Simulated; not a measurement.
## Magnetic orders of NiPt

The calculation used an electronic-structure code, DFT PBE, scalar-relativistic, plane waves, PAW.

```
Ni Pt
1.0
     2.70994    0.00000    0.00000
     0.00000    2.70994    0.00000
     0.00000    0.00000    3.57832
Ni Pt
1 1
Direct
  0.50000 0.50000 0.50000
  0.00000 0.00000 0.00000
```

```json
{
 "plane-wave cutoff": "420 eV",
 "Γ-centred k-mesh": "16×16×12",
 "occupation rule": "Gaussian smearing, 0.1 eV",
 "list of starting moments (μB, in atom order)": "2 1",
 "check for lower electronic states after the SCF": "off"
}
```

Each order was relaxed in cell and atoms. Signs run over the atoms with starting moments. Spin–orbit coupling is left out, which for heavy magnetic ions can matter as much as these differences. Site moments are spin moments in atom-centred spheres that scale with the neighbour distance. The states are those that the runs reached from these starts; a lower one can exist.

**Question.** Starts tried: no spin; ferromagnetic; ferrimagnetic in the cell, signs +-. Which state comes out lowest, and what are the moments?

**Answer.** The lowest state is ferromagnetic, reached from the start “ferromagnetic” and the start “ferrimagnetic in the cell, signs +-”, with site moments (μB) Ni +0.76, Pt +0.35.

```
                              start ends energy above lowest (meV/atom) site moments (μB) gap on mesh (eV) volume (Å³/atom)
                            no spin non-magnetic                            19.0      none over 0.05             metal             13.30
                      ferromagnetic ferromagnetic                            0.00  Ni +0.76, Pt +0.35             metal             13.42
ferrimagnetic in the cell, signs +-  ferromagnetic                            0.00  Ni +0.76, Pt +0.35             metal             13.42
```

Cost: 3 runs of about 4.6 core-minutes in all, on Arm Neoverse V2 (shared hosts).